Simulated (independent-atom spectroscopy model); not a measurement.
Simulated microprobe data: single-scattering Monte Carlo (8000 tracks, Dirac elastic cross sections, Joy-Luo stopping), k-ratios against notional pure-element standards, absorption on the way out, no fluorescence or Coster-Kronig feeding. H to Be give no line.

Problem. At 20 keV and take-off angle 52.5° a compound of density 5.751 g/cm³ gives the k-ratios Sr Lα 0.427, Bi Mα 0.410. It holds only these elements. What is its simplest formula?

Solution. The composition follows by iterating the matrix correction: Sr₂Bi, with mass fractions Sr 45.6 %, Bi 54.4 %. The matrix corrections, mass fraction over k-ratio, are Sr 1.07, Bi 1.33; the escaping fractions of the generated X-rays are Sr 0.65, Bi 0.59.

Run: 0.96 s of CPU time on 1 thread of Intel(R) Xeon(R) Processor @ 2.60GHz (shared host), peak memory 0.87 GiB. The time includes the standards where they had not yet been cached.
